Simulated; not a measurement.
**PbS with Br replacing S: Gradients around a point defect**

Defect: Br replacing S, cell charge +1, 54 atoms; a supercell of PbS (rock salt type, Fm-3m) built from an entry of the Crystallography Open Database (COD) (the entry's cell lengths or inner coordinates differ somewhat from later room-temperature determinations), with all atoms left at the host's positions.

Space group Fm-3m (No. 225); a = 17.7945 Å.

| site | Wyckoff | site symmetry | x | y | z |
| --- | --- | --- | --- | --- | --- |
| Pb1 | 32f | .3m | 0.3333 | 0.8333 | 0.8333 |
| Pb2 | 24e | 4m.m | 0.5000 | 0.0000 | 0.8333 |
| Pb6 | 48h | m.m2 | 0.8333 | 0.1667 | 0.0000 |
| Pb27 | 4a | m-3m | 0.0000 | 0.5000 | 0.5000 |
| Br | 4b | m-3m | 0.5000 | 0.0000 | 0.0000 |
| S29 | 48i | m.m2 | 0.6667 | 0.1667 | 0.0000 |
| S32 | 32f | .3m | 0.8333 | 0.1667 | 0.1667 |
| S42 | 24e | 4m.m | 0.0000 | 0.5000 | 0.3333 |

One atom of each set is listed; the run and its k-mesh use a cell of 54 atoms with edges of 12.58, 12.58, 12.58 Å.

All values are calculated (DFT, PBE, plane waves and PAW, scalar-relativistic, 420 eV cutoff, Γ-centred 2×2×2 k-points, Fermi–Dirac smearing 0.01 eV, cell charge +1), not measured.

V_zz is the principal component of the electric field gradient with the largest magnitude, η = (V_xx − V_yy)/V_zz and C_Q = eQV_zz/h.

Moments used: Q(79Br) = 308.7 mb; Q(33S) = -69.40 mb. A dash for C_Q marks nuclei without such a moment.

Problem. What gradients do the nuclei at and around the defect feel?

Solution. The run is not spin-polarised.

```
site  atoms alike  distance (Å)  to the next image (Å)  V_zz (10²¹ V/m²)     η  C_Q (MHz)
  Br            1          0.00                  12.58              0.00     –          0
 Pb2            6          2.97                  10.69             11.36  0.00          –
 S29           12          4.19                   8.39             -0.58  0.73      0.981
 Pb1            8          5.14                   8.90            -0.038  0.00          –
 S42            6          5.93                   9.38              1.18  0.00      -1.97
 Pb6           12          6.63                   6.63             -1.85  0.03          –
 S32            8          7.26                   7.26             0.015  0.00     -0.025
Pb27            1          8.90                   8.90              0.00     –          –
```

In the pure host every site is cubic and has no gradient, so all of these come from the defect and its images; values under about 0.05 can also be numerical noise.

The impurity has 6 Pb at 2.97 Å.

The defect repeats with the cell of 54 atoms, so it feels its images. Pb6, S32 and Pb27 lie about as near to a second image as to the first, so V_zz and η there (zeros too) aren't those beside a lone defect. A uniform background compensates the cell's charge. Spin–orbit coupling is left out, which by the program's warning shifts gradients at and beside heavy atoms such as Pb by some per cent, and by up to a factor of two. With a gap of 0.3 eV on this mesh, small gradients can still move by 0.1 × 10²¹ V/m² or more as the k-mesh gets denser. The neighbours have not yet relaxed around the defect (largest force 1.2 eV/Å), and relaxing can change the values around it severalfold.

Cost: a run of the calculation behind this (54 atoms in its input) took 59 s of wall time on 4 threads of Arm Neoverse V1, with a peak memory of 6.3 GiB. Command: `dft run input.yaml --threads 4 --pin off --max-ram 8192MiB --backend cpu --events-out ev --progress --plain --runs-dir out`. The machine was shared, and the program was a development build.
